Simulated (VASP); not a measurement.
Set up this calculation in VASP 6.6.1, as the native input.

* Task: relaxation of cell and atoms
* Functional: PBE
* Potentials or basis: VASP PAW PBE potentials, release 64 (Cs_sv, Sb)
* Cutoff: 600 eV
* k mesh: 6 × 6 × 6
* Occupations: gaussian, width 0.02 eV
* Spin: no spin polarisation
* Dipole correction: no
* Further INCAR settings: ALGO = Fast; EDIFF = 1e-06; IBRION = 2; EDIFFG = -0.01; NSW = 100; ISIF = 3

The structure of Cs3Sb lies in POSCAR:

```
Cs3Sb
1.0
    0.0000000000      4.6227803200      4.6227803200
    4.6227803200      0.0000000000      4.6227803200
    4.6227803200      4.6227803200      0.0000000000
Cs Sb
3 1
Direct
    0.7500000000      0.7500000000      0.7500000000
    0.2500000000      0.2500000000      0.2500000000
    0.5000000000      0.5000000000      0.5000000000
    0.0000000000      0.0000000000      0.0000000000
```

The cell comes from a database or a generator and needn't be the stable form of this composition.

One way to write it, as run:

INCAR

```
SYSTEM = Cs3Sb
  ALGO = Fast
  EDIFF = 1E-6
  EDIFFG = -0.01
  ENCUT = 600
  GGA = PE
  IBRION = 2
  ISIF = 3
  ISMEAR = 0
  LASPH = .TRUE.
  LCHARG = .FALSE.
  LREAL = .FALSE.
  LWAVE = .FALSE.
  NELM = 100
  NSW = 100
  PREC = Accurate
  SIGMA = 0.02
```

KPOINTS

```
k-points
0
G
  6 6 6
  0 0 0
```

Potentials or basis: VASP PAW PBE potentials, release 64 (Cs_sv, Sb).

Run with:

```bash
$ cat potpaw_PBE.64/Cs_sv/POTCAR potpaw_PBE.64/Sb/POTCAR > POTCAR
$ mpirun -np 1 vasp_std > vasp.out
```

It gave:

```yaml
Relaxed_volume: 51.14 Å³/atom
Relaxed_cell: a = 6.614 Å, b = 6.614 Å, c = 6.614 Å, α = 60.00°, β = 60.00°, γ = 60.00°
Space_group_after_relaxing_to_0.05_Å: Fm-3m (No. 225)
Energy_gained_by_relaxing: 1.8 meV/atom
Ionic_steps: 3
Pressure_after_relaxing: 0.0 GPa
Band_gap_on_the_k_mesh: 0.60 eV, indirect (least direct gap 0.96 eV)
```

Caveat: spin-orbit coupling is left out, which moves the levels of the heavy elements.

Run time: 5.4 min on 1 thread of Intel(R) Xeon(R) Platinum 8488C (Sapphire Rapids), on a shared host, peak memory 0.44 GiB.
